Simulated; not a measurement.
## LiHg: clamped-ion strain scan

The calculation used DFT LDA, scalar-relativistic, plane waves, PAW. The runs took a 420 eV cutoff, a Γ-centred 14×14×14 mesh and Gaussian smearing (0.15 eV). Spin–orbit coupling is left out, which can shift energies with elements as heavy as these. No spin polarisation. Energies are free energies at this smearing, counted from the undisturbed cell; pressure is positive in compression.

The undisturbed cell (as given, not relaxed at this level; it stands at -3.2 GPa, and it needn't be the usual structure):

```yaml
crystal:
  lattice:
    - [3.28700, 0.00000, 0.00000]
    - [0.00000, 3.28700, 0.00000]
    - [0.00000, 0.00000, 3.28700]
  atoms:
    - { symbol: Li, position: [0.00000, 0.00000, 0.00000] }
    - { symbol: Hg, position: [0.50000, 0.50000, 0.50000] }
```

The cell is strained by ε times the Voigt pattern (0, 0, 0, 0, 0, 1) (xx, yy, zz, yz, xz, xy; engineering shear) with fractional coordinates fixed. The cell is metallic on the mesh throughout.

```
      ε  ΔE (meV/atom)
-0.0600            5.0
-0.0300            1.2
 0.0000            0.0
 0.0150            0.3
 0.0375            1.9
 0.0450            2.8
 0.0525            3.8
```

By symmetry 0.0600 repeats -0.0600, -0.0450 repeats 0.0450, 0.0300 repeats -0.0300, -0.0150 repeats 0.0150 in energy, with the opposite slope along the path.

Timing: 7 of the runs behind this (LDA single point; inputs of 2 atoms) needed 6 to 27 s of wall time each (median 26 s), on one thread (processor not recorded). The program was a development build.
